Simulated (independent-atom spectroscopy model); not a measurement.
Simulated microprobe data: single-scattering Monte Carlo (8000 tracks, Dirac elastic cross sections, Joy-Luo stopping), k-ratios against notional pure-element standards, absorption on the way out, no fluorescence or Coster-Kronig feeding. H to Be give no line.

Q: At 10 keV and take-off angle 52.5° a compound of density 3.429 g/cm³ gives the k-ratios Cs Lα 0.409, Se Lα 0.111, Cl Kα 0.417. It holds only these elements. What is its simplest formula?

A: The composition follows by iterating the matrix correction: Cs₂SeCl₆, with mass fractions Cs 47.7 %, Se 14.2 %, Cl 38.2 %. The matrix corrections, mass fraction over k-ratio, are Cs 1.17, Se 1.28, Cl 0.92; the escaping fractions of the generated X-rays are Cs 0.96, Se 0.72, Cl 0.92.

Run: 0.56 s of CPU time on 1 thread of Intel(R) Xeon(R) Processor @ 2.60GHz (shared host), peak memory 0.87 GiB. The time includes the standards where they had not yet been cached.
